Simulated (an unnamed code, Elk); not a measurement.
# BaTe: Kohn–Sham core eigenvalues

```yaml
crystal:
  lattice:
    - [0.00000, 3.41000, 3.41000]
    - [3.41000, 0.00000, 3.41000]
    - [3.41000, 3.41000, 0.00000]
  atoms:
    - { symbol: Ba, position: [0.00000, 0.00000, 0.00000] }
    - { symbol: Te, position: [0.50000, 0.50000, 0.50000] }
```

Atoms are numbered in the order listed.

The cell is COD entry 1010423, as deposited and not checked against the literature; nothing was relaxed. It is an old determination, and later ones may differ.

Computed with Elk 11.2.3 with local patches, DFT, PBE, all-electron APW+lo, Dirac cores, scalar-relativistic bands.

Sampling and basis: a Γ-centred 8×8×8 k mesh, Fermi–Dirac smearing of 0.0544 eV, R·Kmax = 8 on the mean sphere radius, lmax = 10, no spin polarisation; local orbitals for empty d or f shells were added to the species files; the unnamed code's LAPW agrees with Elk's plain run of this crystal within 0.15 eV in the gap (where the two part, Elk's levels and gaps are left out).

Levels are Kohn–Sham eigenvalues in eV below the valence-band top. Cores are solved by the Dirac equation on point nuclei, without Breit or QED terms; the bands are scalar-relativistic. These are initial-state values: measured binding energies are usually larger (except deep s levels of the heaviest atoms), while splittings and shifts carry over better.

Ba1 (sphere radius 2.80 bohr, 53.70 e inside): 1s 37223.4, 2s 5875.5, 2p1/2 5533.9, 2p3/2 5152.1, 3s 1234.71, 3p1/2 1091.41, 3p3/2 1017.61, 3d3/2 766.34, 3d5/2 750.61, 4s 236.54, 4p1/2 184.46, 4p3/2 169.08
Te2 (sphere radius 2.60 bohr, 50.10 e inside): 1s 31600.3, 2s 4838.7, 2p1/2 4532.9, 2p3/2 4258.4, 3s 957.58, 3p1/2 831.89, 3p3/2 780.73, 3d3/2 559.12, 3d5/2 548.42, 4s 157.52, 4p1/2 114.34, 4p3/2 104.63

Question: What are the spin–orbit splittings of the core shells of Te2?

Answer: 2p 274.5 eV, 3p 51.2 eV, 3d 10.7 eV, 4p 9.7 eV.

Wall times with 2 atoms in the input: unnamed code, 25 s on one thread (processor not recorded). Some hosts were shared with other jobs. The unnamed code was a development build.
